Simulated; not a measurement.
Crystal: MgNi3C.

```
Ni Mg C
1.0
     3.80890    0.00000    0.00000
     0.00000    3.80890    0.00000
     0.00000    0.00000    3.80890
Ni Mg C
3 1 1
Direct
  0.50000 0.50000 0.00000
  0.50000 0.00000 0.50000
  0.00000 0.50000 0.50000
  0.00000 0.00000 0.00000
  0.50000 0.50000 0.50000
```

Base run:

```yaml
Program: an electronic-structure code
Functional: PBE
Potentials_or_basis: built-in PAW
Cutoff: "420 eV (not typed: the program's choice for these potentials)"
k_mesh: 6 × 6 × 6
Occupations: fermi-dirac, width 0.05 eV
Spin: collinear spin, ferromagnetic start
Starting_moments: "[0.2666666667, 0.2666666667, 0.2666666667, 0.0, 0.0] μB"
Fixed_moment: 0.8 μB
```

Its results: pressure 1.5 GPa; site moments Ni +0.23; Mg -0.00; C +0.06 μB.

Problem. After a change of settings the same cell gave: pressure 15.2 GPa; site moments Ni +1.08; Mg +0.15; C +0.31 μB. Which change was it?
A. fixed moment from 0.8 μB to 2.2 μB; moments at the start from [0.27, 0.27, 0.27, 0.0, 0.0] to [0.73, 0.73, 0.73, 0.0, 0.0]
B. fixed moment from 0.8 μB to 6 μB; moments at the start from [0.27, 0.27, 0.27, 0.0, 0.0] to [2.0, 2.0, 2.0, 0.0, 0.0]
C. fixed moment from 0.8 μB to 3.8 μB; moments at the start from [0.27, 0.27, 0.27, 0.0, 0.0] to [1.27, 1.27, 1.27, 0.0, 0.0]
D. fixed moment from 0.8 μB to 4.5 μB; moments at the start from [0.27, 0.27, 0.27, 0.0, 0.0] to [1.5, 1.5, 1.5, 0.0, 0.0]

Solution. D.

Caveats: the total moment is fixed, so each spin has its own Fermi level; the thresholds are loose for stress.

Run times: 7 timed runs behind this (PBE single point; inputs of 5 atoms) took 3 to 4.8 s of wall time each (median 3.3 s), on 2 threads of Arm Neoverse V2. Launch command: `dft run input.yaml --threads 2 --pin off --max-ram 5632MiB --backend cpu --events-out ev --progress --plain --runs-dir out`. The hosts were shared, so the times are rough. The program was a development build.
